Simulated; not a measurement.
RbSbO2 (C2/c) from a database of computed structures, relaxed with r2SCAN. The symmetry is C2/c (No. 15, monoclinic); a = 7.997 Å, b = 9.031 Å, c = 5.593 Å, β = 123.3° in the conventional setting, 21.10 Å³ an atom. Around Rb lie 6 O at 2.82–3.20 Å; around Sb lie 4 O at 1.97–2.18 Å; around O lie 2 Sb at 1.97–2.18 Å and 3 Rb at 2.82–3.20 Å.

```cif
data_structure
_symmetry_space_group_name_H-M 'C2/c'
_symmetry_Int_Tables_number 15
_cell_length_a 7.9967
_cell_length_b 9.0307
_cell_length_c 5.5933
_cell_angle_alpha 90.000
_cell_angle_beta 123.313
_cell_angle_gamma 90.000
_cell_volume 337.55
loop_
_atom_site_label
_atom_site_type_symbol
_atom_site_symmetry_multiplicity
_atom_site_Wyckoff_symbol
_atom_site_fract_x
_atom_site_fract_y
_atom_site_fract_z
_atom_site_occupancy
Rb1 Rb 4 e 0.50000 0.85826 0.25000 1
Sb1 Sb 4 e 0.50000 0.58915 0.75000 1
O1 O 8 f 0.82436 0.04710 0.29006 1
```

3 runs of a plane-wave code on this cell differ in the functional (and in the settings that go with it). Levels are in eV from each run's valence top; v1 is the last filled band, c1 the first empty one.

Run A, mean stress -0.3 GPa (compression positive):
```
point     v2     v1    c1    c2
    Γ  -1.75  -0.10  6.00  6.12
    A  -1.05  -1.05  6.33  6.33
   I₂  -0.92  -0.92  5.43  5.43
```

Run B, mean stress -0.2 GPa (compression positive):
```
point     v2     v1    c1    c2
    Γ  -1.72  -0.10  5.26  5.37
    A  -1.03  -1.03  5.60  5.60
   I₂  -0.91  -0.91  4.70  4.70
```

Run C, mean stress 0.0 GPa (compression positive):
```
point     v2     v1    c1    c2
    Γ  -1.46  -0.10  4.51  4.61
    A  -0.94  -0.94  4.92  4.92
   I₂  -0.87  -0.87  3.99  3.99
```

Problem. Match the runs to r2SCAN, HSE06, PBE0.

Solution. A is PBE0, B is HSE06, C is r2SCAN. In order of the gap: r2SCAN 2.56, HSE06 3.22, PBE0 3.94 eV.

Calculated for a static, non-magnetic cell.

No spin-orbit coupling is included; it can move band edges with weight on the heavy atoms by tenths of an eV.

The stress of a hybrid is loosely converged in these runs.

The meshes of the hybrids are coarse, so their gaps aren't converged to the digits shown.

Wall time of the runs with 8 atoms in the input: PBE band structure, 11 s; r2SCAN single point, 17 s; PBE relaxation, 33 s; r2SCAN relaxation, 48 s; HSE06 single point, 2.8 min; PBE0 single point, 2.9 min. They ran on 4 threads of Arm Neoverse V2. Launch command: `dft run input.yaml --threads 4 --pin off --max-ram 5529MiB --backend cpu --events-out ev --progress --plain --runs-dir out`. Each time covers all that its run computed. The hosts were shared with other jobs. The program was a development build.
